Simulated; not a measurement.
**Calculated field gradients at the nuclei for In₂O₃**

The cell is a structure deposited in the COD whose atoms were relaxed with PBE, the cell held.

```cif
data_In2O3
_symmetry_space_group_name_H-M 'Ia-3'
_symmetry_Int_Tables_number 206
_cell_length_a 10.1200
_cell_length_b 10.1200
_cell_length_c 10.1200
_cell_angle_alpha 90.000
_cell_angle_beta 90.000
_cell_angle_gamma 90.000
loop_
_atom_site_label
_atom_site_type_symbol
_atom_site_symmetry_multiplicity
_atom_site_Wyckoff_symbol
_atom_site_fract_x
_atom_site_fract_y
_atom_site_fract_z
In1 In 8 b 0.2500 0.2500 0.2500
In5 In 24 d 0.9662 0.0000 0.2500
O O 48 e 0.1186 0.1089 0.3453
```

One atom of each set is listed; the run and its k-mesh use a cell of 40 atoms with edges of 8.76, 8.76, 8.76 Å.

All values are calculated (DFT, r2SCAN, plane waves and PAW, scalar-relativistic, 500 eV cutoff, Γ-centred 3×3×3 k-points, Fermi–Dirac smearing 0.02 eV), not measured.

V_zz is the principal component of the electric field gradient with the largest magnitude, η = (V_xx − V_yy)/V_zz and C_Q = eQV_zz/h.

115In: I = 9/2, Q = 772.0 mb; ¹⁷O: I = 5/2, Q = -25.58 mb. Q values from Pyykkö, Mol. Phys. 116, 1328 (2018).

| site | atoms | first shell | V_zz (10²¹ V/m²) | η | C_Q (MHz) |
| --- | --- | --- | --- | --- | --- |
| In1 | 4 | 6 O at 2.18 Å | 8.28 | 0.00 | 155 |
| In5 | 12 | 6 O at 2.13–2.23 Å | 5.24 | 0.94 | 97.9 |
| O | 24 | 4 In at 2.13–2.23 Å | -2.51 | 0.26 | 1.55 |

An axis of threefold or higher order runs through In1, so V_zz lies along it and η is zero.

Without spin–orbit coupling (the program notes it for In) the gradients can shift by some per cent, and by up to a factor of two, as the program warns. The database positions were far from equilibrium, so the relaxed structure may not be the compound's real one. Where η is near 1 the sign of V_zz means little.

The run took 2.5 min of wall time (2.5 min of CPU time) and 2 GiB at its peak, on 1 thread of Intel Xeon Platinum 8259CL CPU @ 2.50GHz (Skylake/Cascade Lake) (x86_64; 16 cores open to the job, memory cap 3.0 GiB, no GPU), a shared host with a load of 0.6 a core.
